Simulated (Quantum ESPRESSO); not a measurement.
**InTe in Quantum ESPRESSO: convergence with k mesh**

The system is InTe.

```
Te In
1.0
     0.00000    3.08000    3.08000
     3.08000    0.00000    3.08000
     3.08000    3.08000    0.00000
Te In
1 1
Direct
  0.50000 0.50000 0.50000
  0.00000 0.00000 0.00000
```

* Program: Quantum ESPRESSO 7.5
* Task: single point
* Functional: PBE
* Potentials or basis: SG15 PBE 1.2
* Cutoff: 952 eV
* Density cutoff: 3810 eV
* k mesh: 1 × 1 × 1
* Occupations: fermi-dirac, width 0.136 eV
* Spin: no spin polarisation

These are the settings of the first run; the series varies k mesh, with any setting tied to it.

Hardware: 1 thread of Arm Neoverse V1, on a shared host.

Task: The values tried are 1 × 1 × 1, 2 × 2 × 2, 4 × 4 × 4, 5 × 5 × 5, 6 × 6 × 6, 7 × 7 × 7, 8 × 8 × 8, 10 × 10 × 10, 11 × 11 × 11, loosest first. From which on does the pressure stay within 0.1 GPa of the tightest run that finished?

Result: From 10 × 10 × 10 on.

| k mesh | energy less the tightest run, at zero smearing (meV/atom) | pressure (GPa) | SCF cycles | CPU time (s) | peak memory (GiB) |
| --- | --- | --- | --- | --- | --- |
| 1 × 1 × 1 | 4519.21 | 52.13 | 9 | 2.3 | 0.05 |
| 2 × 2 × 2 | 302.50 | 9.00 | 9 | 5.7 | 0.06 |
| 4 × 4 × 4 | -33.55 | 2.57 | 8 | 13 | 0.06 |
| 5 × 5 × 5 | 32.31 | 2.96 | 8 | 16 | 0.07 |
| 6 × 6 × 6 | 24.91 | 3.08 | 8 | 25 | 0.08 |
| 7 × 7 × 7 | 23.29 | 3.25 | 8 | 32 | 0.08 |
| 8 × 8 × 8 | 8.92 | 3.14 | 8 | 46 | 0.09 |
| 10 × 10 × 10 | -0.30 | 3.01 | 8 | 74 | 0.11 |
| 11 × 11 × 11 | 0.00 | 3.00 | 8 | 87 | 0.13 |

Against the tightest run, the energy stays within 1 meV/atom from 10 × 10 × 10 on. Meshes of other sizes hit other points, so gaps and Fermi surfaces needn't settle smoothly. The tightest run that finished is the yardstick and may itself not be fully converged.

The run has no spin-orbit coupling, so splittings on Te are missing.
